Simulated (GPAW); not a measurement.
# LaS (Fm-3m) in GPAW: a series of runs, part 2 of 2

GPAW 26.7.0. Earlier steps stand in the parts before.

**4. Band structure, SCAN, spin-orbit coupling, no magnetisation**

run.py

```python
import numpy as np
from ase.dft.bandgap import bandgap
from ase.io import read, write
from ase.units import GPa
from gpaw import GPAW, PW
from gpaw.spinorbit import soc_eigenstates

atoms = read('LaS.xyz')

calc = GPAW(mode=PW(800),
            xc='MGGA_X_SCAN+MGGA_C_SCAN',
            kpts={'size': (6, 6, 6), 'gamma': True},
            occupations={'name': 'fermi-dirac', 'width': 0.05},
            nbands=21,
            convergence={'density': 1e-05, 'energy': 1e-05},
            maxiter=150,
            txt='gpaw.txt')
atoms.calc = calc
energy = atoms.get_potential_energy()
forces = atoms.get_forces()
stress = atoms.get_stress()
calc.write('gs.gpw')
write('result.traj', atoms)
print(f'Energy: {energy:.6f} eV')
print('Forces (eV/A):')
print(forces.round(4))
print('Stress (GPa):', (stress / GPa).round(3))
print('Fermi level:', round(calc.get_fermi_level(), 4), 'eV')
print(f'Gap: {bandgap(calc)[0]:.4f} eV, direct: {bandgap(calc, direct=True)[0]:.4f} eV')

path = atoms.cell.bandpath('GXWKGLUWLK,UX', npoints=60, eps=1e-4)
bs_calc = calc.fixed_density(kpts=path, symmetry='off', nbands=34,
                             convergence={'bands': 'CBM+6.0', 'eigenstates': 1e-6}, txt='bands.txt')
bs = bs_calc.band_structure()
bs.write('bs.json')
print(f'Gap on the path: {bandgap(bs_calc)[0]:.4f} eV')

soc = soc_eigenstates(bs_calc, theta=0, phi=0, ignore_xc_potential=True)
np.savetxt('soc_bands.dat', soc.eigenvalues(), fmt='%.4f')
mesh = soc_eigenstates('gs.gpw', theta=0, phi=0, ignore_xc_potential=True)
np.savetxt('soc_mesh.dat', mesh.eigenvalues(), fmt='%.4f')
print('Fermi level with spin-orbit coupling:', round(mesh.fermi_level, 4), 'eV')
```

LaS.xyz

```xyz
2
Lattice="0.0000000000 2.9270000000 2.9270000000 2.9270000000 0.0000000000 2.9270000000 2.9270000000 2.9270000000 0.0000000000" Properties=species:S:1:pos:R:3 pbc="T T T"
La     0.0000000000      0.0000000000      0.0000000000
S      2.9270000000      2.9270000000      2.9270000000
```

Potentials or basis: GPAW PAW data sets (gpaw-data 1.2.1), pw.

Started as:

```
OMP_NUM_THREADS=1 python run.py
```

Hardware: 1 thread of Arm Neoverse V1, shared host.

The run converged. Its results:

- Free energy: -48.1554 eV
- Pressure: 1.3 GPa
- Band gap along the path: none (metal or under the smearing width)

Levels at the corners of the path, in eV from the Fermi level:
| point | band 14 | band 15 | band 16 | band 17 | band 18 | band 19 |
| --- | --- | --- | --- | --- | --- | --- |
| Γ | -3.77 | -3.77 | -3.77 | 0.01 | 0.01 | 0.01 |
| X | -3.91 | -3.76 | -3.76 | -2.08 | -2.08 | 1.81 |
| W | -4.43 | -4.18 | -4.18 | 0.37 | 0.37 | 0.39 |
| K | -4.60 | -4.30 | -4.30 | -0.66 | -0.66 | 1.56 |
| Γ | -3.77 | -3.77 | -3.77 | 0.01 | 0.01 | 0.01 |
| L | -5.35 | -5.32 | -5.32 | 1.20 | 1.20 | 1.63 |
| U | -4.60 | -4.30 | -4.30 | -0.66 | -0.66 | 1.56 |
| W | -4.43 | -4.18 | -4.18 | 0.37 | 0.37 | 0.39 |
| L | -5.35 | -5.32 | -5.32 | 1.20 | 1.20 | 1.63 |
| K | -4.60 | -4.30 | -4.30 | -0.66 | -0.66 | 1.56 |
| U | -4.60 | -4.30 | -4.30 | -0.66 | -0.66 | 1.56 |
| X | -3.91 | -3.76 | -3.76 | -2.08 | -2.08 | 1.81 |

Caveat: one-centre terms of the f shell are cut off; spin-orbit coupling was added after a scalar SCF, so levels and gaps hold it while energy, forces, pressure and moments don't; this program's spin-orbit splittings come out too wide for heavy elements; the PAW data sets were made with another functional, which shifts forces and pressure a little.

**5. Band structure, r2SCAN, spin-orbit coupling, no magnetisation**

Edit run.py of step 4 so:

```diff
@@ -7,6 +7,6 @@
 
-atoms = read('LaS.xyz')
+atoms = read('POSCAR')
 
 calc = GPAW(mode=PW(800),
-            xc='MGGA_X_SCAN+MGGA_C_SCAN',
+            xc='MGGA_X_R2SCAN+MGGA_C_R2SCAN',
             kpts={'size': (6, 6, 6), 'gamma': True},
@@ -30,3 +30,3 @@
 
-path = atoms.cell.bandpath('GXWKGLUWLK,UX', npoints=60, eps=1e-4)
+path = atoms.cell.bandpath('GXWKGLUWLK,UX', npoints=80, eps=1e-4)
 bs_calc = calc.fixed_density(kpts=path, symmetry='off', nbands=34,
@@ -37,5 +37,5 @@
 
-soc = soc_eigenstates(bs_calc, theta=0, phi=0, ignore_xc_potential=True)
+soc = soc_eigenstates(bs_calc, theta=90, phi=45, ignore_xc_potential=True)
 np.savetxt('soc_bands.dat', soc.eigenvalues(), fmt='%.4f')
-mesh = soc_eigenstates('gs.gpw', theta=0, phi=0, ignore_xc_potential=True)
+mesh = soc_eigenstates('gs.gpw', theta=90, phi=45, ignore_xc_potential=True)
 np.savetxt('soc_mesh.dat', mesh.eigenvalues(), fmt='%.4f')
```

POSCAR

```
LaS
1.0
    0.0000000000      2.9270000000      2.9270000000
    2.9270000000      0.0000000000      2.9270000000
    2.9270000000      2.9270000000      0.0000000000
La S
1 1
Direct
    0.0000000000      0.0000000000      0.0000000000
    0.5000000000      0.5000000000      0.5000000000
```

Started as:

```
OMP_NUM_THREADS=1 python run.py
```

Hardware: 1 thread of Arm Neoverse V1, shared host.

The run converged. Its results:

- Free energy: -32.2120 eV
- Pressure: 1.6 GPa
- Band gap along the path: none (metal or under the smearing width)

Levels at the corners of the path, in eV from the Fermi level:
```tsv
point	band 13	band 14	band 15	band 16	band 17	band 18	band 19	band 20	band 21	band 22
Γ	-3.76	-3.76	-3.76	-3.76	0.00	0.00	0.00	0.00	0.10	0.10
X	-3.89	-3.89	-3.74	-3.74	-2.06	-2.06	1.73	1.73	1.75	1.75
W	-4.41	-4.41	-4.16	-4.16	0.36	0.36	0.39	0.39	1.76	1.76
K	-4.59	-4.59	-4.28	-4.28	-0.65	-0.65	1.50	1.50	1.64	1.64
Γ	-3.76	-3.76	-3.76	-3.76	0.00	0.00	0.00	0.00	0.10	0.10
L	-5.34	-5.34	-5.32	-5.32	1.16	1.16	1.55	1.55	1.57	1.57
U	-4.59	-4.59	-4.28	-4.28	-0.65	-0.65	1.50	1.50	1.64	1.64
W	-4.41	-4.41	-4.16	-4.16	0.36	0.36	0.39	0.39	1.76	1.76
L	-5.34	-5.34	-5.32	-5.32	1.16	1.16	1.55	1.55	1.57	1.57
K	-4.59	-4.59	-4.28	-4.28	-0.65	-0.65	1.50	1.50	1.64	1.64
U	-4.59	-4.59	-4.28	-4.28	-0.65	-0.65	1.50	1.50	1.64	1.64
X	-3.89	-3.89	-3.74	-3.74	-2.06	-2.06	1.73	1.73	1.75	1.75
```

Caveat: one-centre terms of the f shell are cut off; spin-orbit coupling was added after a scalar SCF, so levels and gaps hold it while energy, forces, pressure and moments don't; this program's spin-orbit splittings come out too wide for heavy elements; the PAW data sets were made with another functional, which shifts forces and pressure a little.

**6. Equation of state, r2SCAN**

run.py

```python
from ase.eos import EquationOfState
from ase.io import Trajectory, read
from ase.units import GPa
from gpaw import GPAW, PW

atoms = read('LaS.cif')

traj = Trajectory('eos.traj', 'w')
volumes, energies = [], []
for x in [0.94, 0.96, 0.98, 1.0, 1.02, 1.04, 1.06]:
    a = atoms.copy()
    a.set_cell(atoms.cell * x**(1 / 3), scale_atoms=True)
    calc = GPAW(mode=PW(800),
                xc='MGGA_X_R2SCAN+MGGA_C_R2SCAN',
                kpts={'size': (6, 6, 6), 'gamma': True},
                occupations={'name': 'fermi-dirac', 'width': 0.05},
                nbands=21,
                convergence={'density': 1e-05, 'energy': 1e-05},
                maxiter=150,
                txt=f'eos-{x:.2f}.txt')
    a.calc = calc
    energies.append(a.get_potential_energy(force_consistent=True))
    volumes.append(a.get_volume())
    p = -a.get_stress()[:3].mean() / GPa
    calc.write(f'eos-{x:.2f}.gpw')
    traj.write(a)
    print(f'{x:.2f} {volumes[-1]:10.4f} A^3 {energies[-1]:14.6f} eV {p:9.3f} GPa', flush=True)

v0, e0, B = EquationOfState(volumes, energies, eos='birchmurnaghan').fit()
print(f'V0 = {v0:.4f} A^3, E0 = {e0:.6f} eV, B0 = {B / GPa:.2f} GPa')
```

LaS.cif

```cif
data_LaS
_cell_length_a 4.13940310
_cell_length_b 4.13940310
_cell_length_c 4.13940310
_cell_angle_alpha 60.00000000
_cell_angle_beta 60.00000000
_cell_angle_gamma 60.00000000
_space_group_name_H-M_alt 'P1'
_space_group_name_Hall 'P 1'
_space_group_IT_number 1
loop_
_space_group_symop_operation_xyz
'x,y,z'
loop_
_atom_site_label
_atom_site_type_symbol
_atom_site_symmetry_multiplicity
_atom_site_Wyckoff_symbol
_atom_site_fract_x
_atom_site_fract_y
_atom_site_fract_z
_atom_site_occupancy
La1 La 1 a 0.0000000000 0.0000000000 0.0000000000 1
S1 S 1 a 0.5000000000 0.5000000000 0.5000000000 1
```

Potentials or basis: GPAW PAW data sets (gpaw-data 1.2.1), pw.

Started as:

```
OMP_NUM_THREADS=1 python run.py
```

It converged, with:

```
Equilibrium volume : 25.54 Å³/atom (rough: see the caveat)
Bulk modulus       : 84 GPa (rough)
```

Energy against volume, from the lowest point:
```tsv
volume (Å³/atom)	energy (meV/atom)
23.572	45.99
24.074	24.55
24.575	10.20
25.077	2.23
25.578	0.00
26.080	2.92
26.581	10.46
```

Caveat: one-centre terms of the f shell are cut off; the PAW data sets were made with another functional, which shifts forces and pressure a little.

**7. Summary**

```csv
task,level,potentials or basis,spin,band path,band points,spin axis theta (degrees),spin axis phi (degrees),pressure (GPa)
single point,TB-mBJ,"GPAW PAW data sets for LDA (gpaw-data 1.2.1), pw",off,-,-,-,-,-
band structure,SCAN,"GPAW PAW data sets (gpaw-data 1.2.1), pw","SOC, no magnetisation","GXWKGLUWLK,UX",60,0,0,1.3
band structure,r2SCAN,"GPAW PAW data sets (gpaw-data 1.2.1), pw","SOC, no magnetisation","GXWKGLUWLK,UX",80,90,45,1.6
equation of state,r2SCAN,"GPAW PAW data sets (gpaw-data 1.2.1), pw",off,-,-,-,-,-
```

Alike in all rows: cell as given; k mesh 6 × 6 × 6; cutoff (eV) 800; smearing fermi-dirac 0.05 eV.

Caveats: one-centre terms of the f shell are cut off; the PAW data sets were made with another functional, which shifts forces and pressure a little; spin-orbit coupling was added after a scalar SCF, so levels and gaps hold it while energy, forces, pressure and moments don't (some runs); this program's spin-orbit splittings come out too wide for heavy elements (some runs); a model potential gives levels but no total energy (some runs).

Total energies depend on the potentials used, so only differences within one code and one set of settings carry meaning.
